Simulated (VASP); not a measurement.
YSi3Ir under changes of volume

One of the cells (17.402 Å³/atom); the others are scaled copies at fixed shape and fractional positions:

```
CELL_PARAMETERS angstrom
-2.10175 2.10175 4.92442
2.10175 -2.10175 4.92442
2.10175 2.10175 -4.92442
ATOMIC_POSITIONS crystal
Ir 0.65201 0.65201 0.00000
Y 0.99834 0.99834 0.00000
Si 0.76467 0.26467 0.50000
Si 0.26467 0.76467 0.50000
Si 0.41432 0.41432 0.00000
```

The cell comes from a database or a generator and needn't be the stable form of this composition.

* Program: VASP 6.6.1
* Functional: PBE
* Potentials or basis: VASP PAW PBE potentials, release 64 (Ir, Y_sv, Si)
* Cutoff: 520 eV
* k mesh: 9 × 9 × 9
* Occupations: fermi-dirac, width 0.05 eV
* Spin: no spin polarisation

| volume (Å³/atom) | energy over the lowest point (meV/atom) | pressure (GPa) | largest force (eV/Å) |
| --- | --- | --- | --- |
| 16.037 | 44.67 | 12.4 | 0.419 |
| 16.379 | ? | ? | ? |
| 16.720 | 8.12 | 5.0 | 0.194 |
| 17.402 | 0.00 | -1.0 | 0.033 |
| 17.744 | 4.85 | -3.6 | 0.116 |
| 18.085 | 14.85 | -5.8 | 0.196 |

Task: What does the run at 16.379 Å³/atom give?

Result: Energy over the lowest point 22.45 meV/atom; pressure 8.5 GPa; largest force 0.295 eV/Å.

Worked out: A Birch-Murnaghan fit of order 3 (a polynomial in V^(-2/3)) to the other rows has its minimum at 17.28 Å³/atom with B0 = V·E''(V) = 141 GPa and B' = 4.3 at fixed shape and positions, which overstates the stiffness. It gives 22.43 meV/atom at 16.379 Å³/atom, against the run's 22.45, and -dE/dV = 8.5 GPa, against 8.5.

Energies are extrapolated to zero smearing.

Timing: 6 timed runs behind this (PBE equation of state; inputs of 5 atoms) needed 4.6 to 8 min of wall time each (median 6.8 min), on one MPI rank of AMD EPYC 7R43 (Zen 3). Launch command: `mpirun -np 1 vasp_std > vasp.out`. The hosts were shared with other jobs, which can slow a run.
